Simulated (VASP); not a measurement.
Pr:

```
CELL_PARAMETERS angstrom
-2.09737 2.09737 2.09737
2.09737 -2.09737 2.09737
2.09737 2.09737 -2.09737
ATOMIC_POSITIONS crystal
Pr 0.00000 0.00000 0.00000
```

This isn't the form of Pr at room conditions, which is double hcp.

| Property | Result |
| --- | --- |
| Program | VASP 6.6.1 |
| Task | single point |
| Functional | PBE |
| Potentials or basis | VASP PAW PBE potentials, release 64 (Pr) |
| Cutoff | 520 eV |
| k mesh | 9 × 9 × 9 |
| Occupations | fermi-dirac, width 0.05 eV |
| Spin | collinear spin, ferromagnetic start |
| Starting moments | [2.0] μB |

On this cell: pressure -1.5 GPa; net moment 2.80 μB per cell; site moments Pr +2.26 μB; band gap on the k mesh none (metal or under the smearing width).

The same run follows on a disturbed copy (cell strained at random at fixed volume):

```
Pr
1.0
    -2.11802    2.14158    2.13559
     2.09218   -2.09390    2.06208
     2.08893    2.06482   -2.08792
Pr
1
Direct
  0.00093 0.00550 0.00764
```

**Question.** What changes?

**Answer.** The energy (extrapolated to zero smearing) moves by +1.5 meV/atom; pressure -1.5 GPa; net moment 2.80 μB per cell; site moments Pr +2.26 μB; band gap on the k mesh none (metal or under the smearing width).

Stress tensor (GPa, compression positive):
```
-1.57  0.21  0.18
 0.21 -1.50 -0.35
 0.18 -0.35 -1.52
```

Caveats: the magnetic or orbital state may not be the lowest; spin-orbit coupling is left out, which moves the levels of the heavy elements.

Time and hardware: of two timed runs behind this (PBE single point), the shorter took 49 s of wall time and the longer 8.2 min, on one MPI rank of AMD EPYC 9R45 (Zen 5). Launch command: `mpirun -np 1 vasp_std > vasp.out`. The hosts were shared, so the times are rough.
